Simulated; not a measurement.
SnPt at several levels of theory

One geometry, relaxed with PBE, and single points on it; plane waves with PAW potentials, scalar-relativistic unless the row names spin-orbit coupling. No spin polarisation. Meshes are on the primitive cell of 4 atoms. Gaps are the least over mesh and band path; pressure is positive in compression. Smearing is Gaussian, 0.10 eV.

```xyz
4
Lattice="4.1849 0.0000 0.0000 -2.0924 3.6242 0.0000 0.0000 0.0000 5.5101" Properties=species:S:1:pos:R:3 pbc="T T T"
Sn    0.0000    2.4161    1.3775
Sn    2.0924    1.2081    4.1326
Pt    0.0000    0.0000    0.0000
Pt    0.0000    0.0000    2.7551
```

```json
{"level": "PBE", "cutoff (eV)": "420", "k mesh": "12×12×8", "gap (eV)": "0", "pressure (GPa)": "0.0", "rough cost with bands (core-min)": "1.5"}
{"level": "r2SCAN", "cutoff (eV)": "500", "k mesh": "12×12×8", "gap (eV)": "0", "pressure (GPa)": "-3.9", "rough cost with bands (core-min)": "2.8"}
{"level": "PBE with spin-orbit coupling", "cutoff (eV)": "420", "k mesh": "12×12×8", "gap (eV)": "0", "pressure (GPa)": "-0.4", "rough cost with bands (core-min)": "5"}
{"level": "LDA", "cutoff (eV)": "420", "k mesh": "12×12×8", "gap (eV)": "0", "pressure (GPa)": "-8.5", "rough cost with bands (core-min)": "1.5"}
```

Spin-orbit coupling is left out except in a row that names it, which matters for the bands of heavy elements.